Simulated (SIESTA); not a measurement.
BeSe in SIESTA: the effect of pseudo set

The system is BeSe.

```
Se Be
1.0
     3.58503    0.00000    0.00000
     1.79252    3.10473    0.00000
     1.79252    1.03491    2.92717
Se Be
1 1
Cartesian
  5.3775 3.1047 2.1954
  0.0000 0.0000 0.0000
```

Alike in all runs:

```yaml
Program: SIESTA 5.4.2
Task: band structure
Functional: PBE
Basis: DZP (energy shift 0.003 Ry; two zetas on semicore shells)
Grid_cutoff: 800 Ry
Energy_shift: 0.003 Ry
k_mesh: 9 × 9 × 9
Occupations: fermi-dirac, width 0.05 eV
Spin: no spin polarisation
```

```csv
pseudo set,gap on the mesh (eV),pressure (GPa)
PseudoDojo 0.4 standard,2.85,4.5
PseudoDojo 0.4 stringent,3.53,6.3
PseudoDojo 0.5 standard,2.85,4.5
SG15 1.2,?,?
SPMS 1.0,2.93,5.4
unnamed-code NC,2.92,8.0
```

Question: What does the run with pseudo set SG15 1.2 give?

Answer: gap on the mesh 2.54 eV; pressure 1.9 GPa.

Caveats: the basis of atomic orbitals isn't converged, which shifts pressures, moduli and gaps; short orbitals over semicore shells can move pressures by several GPa (some runs); the valence orbitals were made in a potential fitted to the semicore shell under them, which widens gaps by tenths of an eV or more (some runs); the mesh misses the band edges, which the band path finds closer together (some runs).

The runs don't all hold the same shells in valence.

Timing: 6 timed runs behind this (PBE band structure; inputs of 2 atoms) needed 41 to 69 s of wall time each (median 56 s), on one thread of Intel Xeon Platinum 8375C (Ice Lake). Launch command of the longest: `siesta < BeSe.fdf > BeSe.out 2>&1`. The hosts were shared with other jobs, which can slow a run.
